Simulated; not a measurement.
**All-electron card of LaCuSi**

```
La Si Cu
1.0
     4.26500    0.00000    0.00000
    -2.13250    3.69360    0.00000
     0.00000    0.00000    8.15400
La Si Cu
2 2 2
Cartesian
  0.0000 0.0000 0.0000
  0.0000 0.0000 4.0770
  0.0000 2.4624 6.1155
  2.1325 1.2312 2.0385
  0.0000 2.4624 2.0385
  2.1325 1.2312 6.1155
```

Atom numbers follow the list: La1, La2, Si3, Si4, Cu5, Cu6.

The cell is COD entry 1542213, as deposited and not checked against the literature; nothing was relaxed.

No spin–orbit coupling, which matters for the heavy atoms here.

All numbers are computed: DFT, PBE, all-electron LAPW, scalar-relativistic; DFT, PBE, PAW with the program's default frozen-core files, scalar-relativistic.

For LAPW: a Γ-centred 8×8×4 k mesh, Fermi–Dirac smearing of 0.05 eV, basis error target 1 meV/atom, no spin polarisation. PAW takes a cutoff of 420 eV at this cell. The runs share mesh, smearing and spin set-up. Values come from LAPW unless marked.

```yaml
Pressure_at_this_cell: 0.43 GPa
Band_gap: "none: bands cross the Fermi level, a metal"
Stress_xx_yy_zz_compression_positive: 0.07, 0.07, 1.15 GPa
Density_of_states_at_the_Fermi_level_0.2_eV_bin: 0.94 states/eV per cell
Löwdin_charges_with_0.28_e_of_the_cell_spilling_out_of_the_atomic_basis_so_their_sizes_and_signs_hang_on_that_basis: La1 0.22, Si3 -0.71, Cu5 0.63 e
Bader_charges_from_the_PAW_run: La1 +1.45, Si3 -0.98, Cu5 -0.46 e
Volume_per_atom: 144.5 bohr³
```

Run times: of two timed runs behind this (inputs of 6 atoms), the shorter needed 60 s of wall time and the longer 2.7 min, on 2 threads (processor not recorded). The program was a development build.
